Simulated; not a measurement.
Input for the program (plane-wave DFT, PAW):

```yaml
crystal:
  lattice:
    - [-4.945674301, 4.945674301, 1.7223091153]
    - [4.945674301, -4.945674301, 1.7223091153]
    - [4.945674301, 4.945674301, -1.7223091153]
  atoms:
    - { symbol: Ta, position: [0.0, 0.0, 0.0] }
    - { symbol: Ta, position: [0.3684225519, 0.3057503569, 0.6741729089] }
    - { symbol: Ta, position: [0.3057503569, 0.6315774481, 0.937327805] }
    - { symbol: Ta, position: [0.6315774481, 0.6942496431, 0.3258270911] }
    - { symbol: Ta, position: [0.6942496431, 0.3684225519, 0.062672195] }
    - { symbol: As, position: [0.2847248678, 0.0521312376, 0.3368561054] }
    - { symbol: As, position: [0.0521312376, 0.7152751322, 0.7674063699] }
    - { symbol: As, position: [0.7152751322, 0.9478687624, 0.6631438946] }
    - { symbol: As, position: [0.9478687624, 0.2847248678, 0.2325936301] }
basis:
  ecutwfc: 420
kpoints:
  mp_grid: { grid: [12, 12, 12] }
  band_path:
    path:
      - [[0.0, 0.0, 0.0], [-0.5, 0.5, 0.0], [-0.5, 0.5, 0.5], [0.0, 0.0, 0.0], [-0.28031874, -0.28031874, 0.28031874]]
      - [[-0.71968126, 0.28031874, 0.71968126], [-0.5, 0.5, 0.5]]
      - [[-0.5, 0.5, 0.0], [-0.75, 0.25, 0.25], [-0.5, 0.0, 0.5], [0.0, 0.0, 0.0]]
    npoints: 14
hamiltonian:
  xc: pbe
scf:
  occupations: { method: gaussian, width: 0.1 }
  n_extra_bands: 22
output:
  forces: true
  stress: true
  eigenvalues: true
  populations: true
  dos: { projected: true, de: 0.02, nscf_kmesh: { grid: [18, 18, 18] } }
  bader: true
  write_density: true
  write_potential: true
  elf: true
  volumetric_format: npy
```

Launched with
```bash
dft run input.yaml --threads 2 --pin off --max-ram 5120MiB --backend cpu --events-out ev --progress --plain --runs-dir out
```

Computed with an electronic-structure code, DFT PBE, scalar-relativistic, plane waves, PAW.

Part of what the program printed, abridged:

```
scf.n_extra_bands = 22 over 63 filled bands (N_el = 125.0): the run solves 85 bands
Pseudopotentials: kind: paw
Pseudopotential: Ta, paw, valence charge 13, recommended cutoff 420 eV (normal)
Pseudopotential: As, paw, valence charge 15, recommended cutoff 420 eV (normal)
Functional definition: PBE
Crystal: 9 atoms, lattice volume = 168.509 Å³
Basis set: ecut = 420 eV, 3289 PW (Γ), FFT grids on a1+a2, a2, a3, exchange–correlation on 48×100×100 points (8 copies of the dense FFT grid, shifted against one another)
Bands: 85, of which v1, the nominal top of the filled ones, is band 63 counted from 1 (62 counted from 0)
Symmetry: 8 space group operations
Space group: I4/m (ITA 87), of the structure as read, at distance tolerance 5.5e-5 Å
k-points: 242 of 1728
Initial density: superposition of atomic densities (neutral atoms: chi_scale 0, normalization atom), corrected by the library's trained network
Initial wavefunctions: pseudopotential atomic-orbital guess
Functional: x = pbe(κ = 0.804, μ = 0.21951497), c = pbe(β = 0.06672455)
SCF iter   1: F=—  HF=-69090.507510 eV  |F-HF|=—  |Δ(HF+E_count)|=         —  Δρ=2.56e-3  dr2=5.31e-3  ethr=1.77e-3  ⟨swp⟩=5.8  Hψ=77866  notcnv=0  defer=600
SCF iter   2: F=—  HF=-69090.510422 eV  |F-HF|=—  |Δ(HF+E_count)|=   2.91e-3  Δρ=6.14e-4  dr2=1.55e-3  ethr=4.25e-6  ⟨swp⟩=2.0  Hψ=38866  notcnv=0  defer=766
SCF iter   3: F=—  HF=-69090.510208 eV  |F-HF|=—  |Δ(HF+E_count)|=   2.13e-4  Δρ=3.25e-4  dr2=8.08e-4  ethr=1.24e-6  ⟨swp⟩=2.0  Hψ=30674  notcnv=0  defer=766
SCF iter   4: F=—  HF=-69090.510099 eV  |F-HF|=—  |Δ(HF+E_count)|=   1.09e-4  Δρ=1.48e-4  dr2=8.12e-5  ethr=6.46e-7  ⟨swp⟩=2.0  Hψ=20486  notcnv=0  defer=766
SCF iter   5: F=—  HF=-69090.510080 eV  |F-HF|=—  |Δ(HF+E_count)|=   1.94e-5  Δρ=3.67e-5  dr2=5.95e-6  ethr=6.49e-8  ⟨swp⟩=3.0  Hψ=30511  notcnv=0  defer=766
SCF iter   6: F=—  HF=-69090.510078 eV  |F-HF|=—  |Δ(HF+E_count)|=   1.21e-6  Δρ=6.15e-6  dr2=1.16e-7  ethr=4.76e-9  ⟨swp⟩=2.0  Hψ=21452  notcnv=0  defer=766
SCF iter   7: F=-69090.510078 eV  HF=-69090.510078 eV  |F-HF|=1.16e-10  |Δ(HF+E_count)|=   1.23e-8  Δρ=1.21e-6  dr2=2.04e-9  ethr=8.00e-11  ⟨swp⟩=15.3  Hψ=143932  notcnv=0
SCF 1 converged in 7 iterations: F = -69090.510078 eV  dr2 = 2.04e-9
SCF converged after 7 iterations
Free energy (F): -69090.510078 eV
Harris-Foulkes:  -69090.510078 eV  (|F-HF|=1.16e-10)
Internal energy: -69090.495548 eV  (E = F + TS)
E sigma→0 (E₀):  -69090.502813 eV
Entropy (-TS):   -0.014531 eV (-1.615 meV/atom)
Fermi energy:    15.607058 eV
--- Per-component energies (eV) ---
  E_band       = -1372.952945
  E_kinetic    = 2248.891275
  E_local      = -9753.636627  (includes V_loc(G=0)·N_el)
  E_nonlocal   = -2607.987222
  E_hartree    = 4862.533441
  E_xc         = -1413.219610
  E_vxc        = -1343.001601  (∫ρ·V_xc dr)
  E_paw        = -49327.113841  (= ΣΔE_a)
  E_vpaw       = 357.712236  (= ΣTr[D̂ρ^β])
  E_aug_tail   = 0.000811  (compensation charges beyond the density's cutoff)
  E_ewald      = -13099.963775
  E_smearing   = -0.014531  (= −TS)
--- Forces (eV/Å), atoms counted from 1 ---
  atom   1  Ta     0.00000000     0.00000000     0.00000000
  atom   2  Ta     0.00005415     0.00262931     0.00000000
  atom   3  Ta    -0.00262931     0.00005415     0.00000000
  atom   4  Ta    -0.00005415    -0.00262931     0.00000000
  atom   5  Ta     0.00262931    -0.00005415     0.00000000
  atom   6  As    -0.00078430     0.00153201     0.00000000
  atom   7  As    -0.00153201    -0.00078430     0.00000000
  atom   8  As     0.00078430    -0.00153201     0.00000000
  atom   9  As     0.00153201     0.00078430     0.00000000
--- Stress (GPa, compression-positive) ---
        0.012082       0.000000       0.000000
        0.000000       0.012082       0.000000
        0.000000       0.000000       0.005008
  P = ⅓ Tr σ = 0.0097 GPa (0.097 kbar)
--- Band table (eV; the first three rows and the last of 242) ---
  k-point 0: bands = ["-52.2719", "-52.2591", "-52.2461", "-52.2461", "-51.8200", "-19.8706", "-19.8667", "-19.8664", "-19.8663", "-19.8663", "-19.8650", "-19.8650", "-19.8623", "-19.8472", "-19.8442", "-19.8396", "-19.8396", "-19.8349", "-19.8349", "-19.8335", "-19.8306", "-19.8299", "-19.8222", "-19.8190", "-19.8190", "-18.9833", "-18.9711", "-18.9711", "-18.8930", "-18.7727", "-18.7710", "-18.7710", "-18.7673", "-18.7673", "-18.7654", "-18.7059", "-18.6753", "-18.2109", "-18.2109", "-18.1384", "2.6054", "4.1493", "4.1493", "4.7973", "8.8352", "9.5874", "10.2709", "10.2709", "11.8725", "12.8636", "12.9029", "13.0564", "13.0564", "13.3576", "13.5061", "13.5061", "14.4439", "14.4439", "14.45 ...
  k-point 1: bands = ["-52.2717", "-52.2593", "-52.2462", "-52.2461", "-51.8200", "-19.8707", "-19.8668", "-19.8666", "-19.8664", "-19.8663", "-19.8652", "-19.8648", "-19.8622", "-19.8471", "-19.8442", "-19.8395", "-19.8395", "-19.8358", "-19.8351", "-19.8325", "-19.8305", "-19.8296", "-19.8224", "-19.8189", "-19.8189", "-18.9919", "-18.9721", "-18.9646", "-18.8908", "-18.7865", "-18.7798", "-18.7710", "-18.7678", "-18.7600", "-18.7565", "-18.6940", "-18.6756", "-18.2143", "-18.2109", "-18.1387", "2.6248", "4.1090", "4.1601", "4.7904", "8.8643", "9.5833", "10.2416", "10.3381", "11.8600", "12.7737", "12.9054", "13.0236", "13.1360", "13.3924", "13.4913", "13.5252", "14.2535", "14.3961", "14.57 ...
  k-point 2: bands = ["-52.2712", "-52.2598", "-52.2462", "-52.2461", "-51.8200", "-19.8710", "-19.8670", "-19.8669", "-19.8664", "-19.8664", "-19.8656", "-19.8644", "-19.8621", "-19.8469", "-19.8444", "-19.8394", "-19.8393", "-19.8370", "-19.8357", "-19.8312", "-19.8303", "-19.8289", "-19.8229", "-19.8189", "-19.8187", "-19.0063", "-18.9741", "-18.9554", "-18.8856", "-18.7996", "-18.7969", "-18.7711", "-18.7688", "-18.7564", "-18.7414", "-18.6767", "-18.6676", "-18.2241", "-18.2109", "-18.1396", "2.6824", "3.9978", "4.1921", "4.7664", "8.9432", "9.5919", "10.1583", "10.5139", "11.8321", "12.6088", "12.9155", "12.9748", "13.2578", "13.4112", "13.4484", "13.5770", "14.0587", "14.3209", "14.67 ...
  k-point 241: bands = ["-52.2634", "-52.2634", "-52.2548", "-52.2419", "-51.8199", "-19.8730", "-19.8730", "-19.8684", "-19.8662", "-19.8647", "-19.8647", "-19.8640", "-19.8627", "-19.8450", "-19.8450", "-19.8441", "-19.8420", "-19.8325", "-19.8308", "-19.8308", "-19.8282", "-19.8282", "-19.8238", "-19.8203", "-19.8175", "-19.0291", "-19.0291", "-18.9590", "-18.8535", "-18.8435", "-18.8243", "-18.8243", "-18.7484", "-18.6892", "-18.6892", "-18.6463", "-18.5446", "-18.2728", "-18.2728", "-18.1485", "3.6790", "3.6790", "3.8414", "3.9695", "9.5695", "10.1376", "10.9129", "10.9708", "10.9708", "12.0995", "12.6046", "12.6046", "13.1928", "13.2586", "13.3388", "13.3388", "14.1139", "14.6521", "14 ...
--- Löwdin populations: 9 sites ---
  site symbol q [e]
     0     Ta     12.7635
     1     Ta     12.7239
     2     Ta     12.7239
     3     Ta     12.7239
     4     Ta     12.7239
     5     As     15.1827
     6     As     15.1827
     7     As     15.1827
     8     As     15.1827
  spilling = 0.004882 (of n_electrons = 125.000000)
--- Bader charges: 9 sites ---
  site symbol charge [e]  shift [e]
     0     Ta      0.4535     0.0002
     1     Ta      0.8779     0.0027
     2     Ta      0.8780     0.0027
     3     Ta      0.8780     0.0027
     4     Ta      0.8779     0.0027
     5     As     -0.9913     0.0028
     6     As     -0.9913     0.0028
     7     As     -0.9913     0.0028
     8     As     -0.9913     0.0028
  estimated error of the sums over rays = 7.2e-4 e
```

The calculation finished and met its thresholds.

Time: 3.9 min on 2 threads of Intel(R) Xeon(R) 6975P-C (Granite Rapids), with other jobs on the host, peak memory 3.5 GiB.

Spin-orbit coupling is left out, which matters for the bands of heavy elements.